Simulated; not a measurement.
**Band structure of GdB$_{2}$**

```yaml
crystal:
  lattice:
    - [3.31500, 0.00000, 0.00000]
    - [-1.65750, 2.87087, 0.00000]
    - [0.00000, 0.00000, 3.93600]
  atoms:
    - { symbol: Gd, position: [0.00000, 0.00000, 0.00000] }
    - { symbol: B, position: [0.33333, 0.66667, 0.50000] }
    - { symbol: B, position: [0.66667, 0.33333, 0.50000] }
```

Atoms are numbered in the order listed.

The cell is COD entry 1510702, as deposited and not checked against the literature; nothing was relaxed.

Semilocal functionals without a Hubbard term describe localised f shells poorly; where the shell is localised, the real material differs.

The magnetic state is the one reached from the start moments; no search over orders was made, so it needn't be the ground state.

No spin–orbit coupling, which matters for the heavy atoms here.

Theory: DFT, PBE, all-electron LAPW, scalar-relativistic.

Settings: a Γ-centred 13×13×9 k mesh, Fermi–Dirac smearing of 0.08 eV, basis error target 0.5 meV/atom, spin-polarised from start moments Gd1 7 μB, ending with a cell moment of 7.20 μB.

Points in fractions of the reciprocal vectors of this cell: Γ (0, 0, 0), M (0.5, 0, 0), K (0.333, 0.333, 0), A (0, 0, 0.5), L (0.5, 0, 0.5), H (0.333, 0.333, 0.5). The path joins them by straight lines in the order Γ–M–K–Γ–A–L–H–A–L; legs that retrace an earlier one aren't tabulated. Energies are in eV from the Fermi level.

**Question.** Is there a gap?

**Answer.** none: bands cross the Fermi level, a metal.

**Question.** List the levels between -8 and 2.5 eV at the symmetry points.

**Answer.** 
Γ spin-up: -3.62, -3.60, -3.42 (×2), -3.39 (×2), -3.28, -1.19, -0.85, -0.76 (×2)
Γ spin-down: -1.02, -0.55 (×2), -0.27, 1.19, 1.70 (×2), 1.73 (×2), 2.05, 2.14
M spin-up: -6.93, -6.83, -3.56, -3.55, -3.49, -3.41, -3.33 (×2), -3.29, -2.49, -1.13, -0.99
M spin-down: -6.76, -6.60, -2.17, -1.55, -0.28, 0.98, 1.67, 1.71, 1.93, 1.94, 1.94, 2.21
K spin-up: -6.07 (×2), -4.85, -3.49 (×2), -3.46, -3.35 (×3), -3.34, -0.93 (×2)
K spin-down: -5.83 (×2), -4.63, -0.93 (×2), 1.60 (×2), 1.60, 1.92, 1.93, 2.09 (×2)
A spin-up: -5.15, -3.62, -3.53 (×2), -3.49, -3.34 (×2), -3.28, 0.60 (×2)
A spin-down: -4.62, -0.09 (×2), 1.22, 1.57, 1.92 (×2), 2.05, 2.38 (×2)
L spin-up: -5.44, -3.48, -3.46, -3.45, -3.37, -3.35, -3.34, -3.21, -2.59, -2.49, -0.10
L spin-down: -7.98, -5.14, -2.48, -1.86, 0.24, 1.45, 1.68, 1.72, 1.90 (×2), 1.95, 2.03
H spin-up: -6.95 (×2), -3.51, -3.50, -3.42 (×2), -3.33, -3.32 (×2), -2.97, -0.77 (×2)
H spin-down: -6.86 (×2), -2.87, -0.15 (×2), 1.58, 1.74 (×2), 1.85 (×3), 1.93

The run behind this (3 atoms in its input) needed 83 s of wall time on one thread (processor not recorded). The program was a development build.
